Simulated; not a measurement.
**SnO: hydrostatic pressure series**

Theory: DFT PBE, scalar-relativistic, plane waves, PAW. (420 eV cutoff, 10×10×8 k-mesh, Gaussian smearing of 0.01 eV, no spin polarisation)

Starting point, cell and atoms relaxed:

```xyz
4
Lattice="3.8683 0.0000 0.0000 0.0000 3.8683 0.0000 0.0000 0.0000 5.0662" Properties=species:S:1:pos:R:3 pbc="T T T"
Sn    0.0000    1.9341    1.1590
Sn    1.9341    0.0000    3.9072
O     1.9341    1.9341    0.0000
O     0.0000    0.0000    0.0000
```

Cell and atoms are relaxed at each pressure within the symmetry of the start, at zero temperature, so transitions that lower the symmetry aren't seen. The k-mesh given is that at zero pressure and may differ at others. a, b and c are the lengths of the cell vectors above. Gaps are Kohn–Sham gaps over the whole zone.

```csv
P (GPa),V (Å³/atom),V/V0,a (Å),b (Å),c (Å)
-1,21.15,1.116,3.885,3.885,5.606
0,18.95,1.000,3.868,3.868,5.066
1,18.20,0.960,3.853,3.853,4.902
4,16.83,0.888,3.815,3.815,4.624
12,14.98,0.790,3.722,3.722,4.325
25,13.50,0.712,3.624,3.624,4.113
50,12.00,0.633,3.509,3.509,3.897
90,10.70,0.565,3.403,3.403,3.695
```

Task: What bulk modulus and pressure derivative fit these points?

Result: A third-order Birch–Murnaghan fit gives B0 = 21 GPa and B0' = 8.1.

Task: Which cell vector or vectors give way most up to 90 GPa?

Result: c: the changes are a -12.0 %, b -12.0 %, c -27.1 %.

Task: What does pressure do to the gap?

Result: The gaps are 1.25 eV at -1 GPa, 0.49 eV at 0 GPa, 0.23 eV at 1 GPa, metal at 4 GPa, metal at 12 GPa, metal at 25 GPa, metal at 50 GPa, metal at 90 GPa. It closes between 1 and 4 GPa.

Run times: 11 of the runs behind this (inputs of 4 atoms) needed 11 s to 2.7 min of wall time each (median 77 s), on one thread of Intel Xeon Platinum 8375C (Ice Lake) or Intel Xeon Platinum 8488C (Sapphire Rapids). Of these: PBE cell relaxation, 1.9 min. Launch command: `dft run input.yaml --threads 1 --pin off --max-ram 2560MiB --backend cpu --events-out ev --progress --plain --runs-dir out`. The hosts were shared, so the times are rough. The program was a development build.
